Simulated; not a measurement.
Could BaH₂ exist in this structure?

Plane-wave DFT with scalar-relativistic PAW potentials. The crystal relaxes under PBE to P6_3/mmc with a = 4.437 Å, c = 6.030 Å, 17.14 Å³/atom. No spin polarisation.

```cif
data_structure
_symmetry_space_group_name_H-M 'P6_3/mmc'
_symmetry_Int_Tables_number 194
_cell_length_a 4.4373
_cell_length_b 4.4373
_cell_length_c 6.0296
_cell_angle_alpha 90.000
_cell_angle_beta 90.000
_cell_angle_gamma 120.000
_cell_volume 102.81
loop_
_atom_site_label
_atom_site_type_symbol
_atom_site_symmetry_multiplicity
_atom_site_Wyckoff_symbol
_atom_site_fract_x
_atom_site_fract_y
_atom_site_fract_z
_atom_site_occupancy
Ba1 Ba 2 c 0.66667 0.33333 0.75000 1
H1 H 2 d 0.33333 0.66667 0.75000 1
H2 H 2 a 0.00000 0.00000 0.50000 1
```

Question: Test it against the elements, against displacements at the zone centre and against strain.

Answer:
- Energy over the elements: -0.488 eV/atom (PBE, standard states in the same functional, gases uncorrected)
- Optical modes at Γ: all 15 real, 81 to 977 cm⁻¹ (LDA, without the LO-TO term)
- Least eigenvalue of the elastic tensor: 22 GPa (LDA)

It passes all three tests. So it is a local minimum against everything tried and bound against the elements. Modes at other wave vectors, other structures and decomposition into other compounds weren't tested here. The modes and the tensor belong to cells relaxed at their own level (15.50 Å³/atom for the tensor), not to the cell shown; modes and shear constants soften as a cell grows, so the larger cell shown may fail a test that the smaller one passes.

Time and hardware: 7 timed runs behind this needed 1.2 s to 17 min of wall time each (median 4.1 s), on 1 to 4 threads of Arm Neoverse V2 or Intel Xeon at 2.5 GHz (Skylake/Cascade Lake), where recorded. Of these: PBE cell relaxation (6 atoms), 6.4 s on 2 threads; LDA elastic-constant run (6 atoms), 80 s on 2 threads; LDA phonon run, 17 min on 2 threads. Each time covers all that its run computed. Some hosts were shared with other jobs. The program was a development build.
